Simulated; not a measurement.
## Epitaxial strain in AlCo: moduli and critical thickness

All numbers below come from an electronic-structure code, DFT PBE, scalar-relativistic, plane waves, PAW. (420 eV cutoff, 18×18×18 k-mesh, Gaussian smearing of 0.10 eV, no spin polarisation)

Reference structure (relaxed):

```
Al Co
1.0
     2.85190    0.00000    0.00000
     0.00000    2.85190    0.00000
     0.00000    0.00000    2.85190
Al Co
1 1
Direct
  0.00000 0.00000 0.00000
  0.50000 0.50000 0.50000
```

The a-b plane is strained alike in both directions, as on a substrate, while c and the atoms relax within the symmetry that the strain leaves. Stress is positive in compression; energies are free energies at the smearing used, per atom. In a metal the modulus and the response of c depend on the k mesh and the smearing, and in simple metals such as Al they can be off by tens of per cent.

```
strain (%) c (Å)  σ in plane (GPa)  ΔE (meV/atom)
      -3.0  2.9518              8.36          19.08
      -2.0  2.9118              5.85           8.79
      -1.0  2.8776              3.11           2.26
      +0.0  2.8519             -0.02           0.00
      +1.0  2.8302             -3.18           2.33
      +2.0  2.8108             -6.17           9.15
      +3.0  2.7928             -8.97          20.22
```

Problem. Get the biaxial modulus twice, from the stresses and from the energies of the innermost pair.

Solution. From stress: M = −Δσ/Δε = (3.11 − (-3.18)) / 0.020 = 314 GPa. Two in-plane directions each store σε/2, so the energy density is Mε²: M = (mean ΔE)/(V ε²) = 2.29 meV / (11.598 Å³ × 0.010²) × 0.16022 GPa Å³/meV = 317 GPa. The two agree.

Problem. How well does Mε², with M from the stresses, predict the outermost points?

Solution. 20.5 meV predicted against 19.1 computed at -3.0 %; 20.5 meV predicted against 20.2 computed at +3.0 %. The departures hold terms beyond second order and the noise of the energies.

Problem. How does c respond, and up to what thickness can a film with 1 % or 2 % misfit stay coherent on a thick substrate?

Solution. c answers with ε_c = −0.83 ε. In an isotropic solid that ratio is 2ν/(1 − ν), so ν = r/(2 + r) = 0.29. A film of thickness h stores Mε²h per area, 31.4 mJ/m² per nm at 1 %. The Matthews–Blakeslee balance for pure edge misfit dislocations, h = b/(8πf(1 + ν)) × (ln(h/b) + 1), with b taken as the in-plane vector a = 2.85 Å, solved by iteration, gives 2.9 nm at f = 1 % and 1.0 nm at 2 %. This is an isotropic estimate in which the moduli cancel; the real Burgers vector, glide system, anisotropy and slow kinetics can shift it by a factor of a few, mostly upward.

Wall-clock times with 2 atoms in the input, where recorded: PBE single point, 2.5 s on one thread of AMD EPYC 7R13 (Zen 3); PBE cell relaxation (6 runs), 22 to 37 s each on one thread of Intel Xeon 6975P-C (Granite Rapids). Launch command: `dft run input.yaml --threads 1 --pin off --max-ram 2560MiB --backend cpu --events-out ev --progress --plain --runs-dir out`. The times give a sense of scale, and aren't a controlled comparison. The hosts were shared with other jobs. The program was a development build.
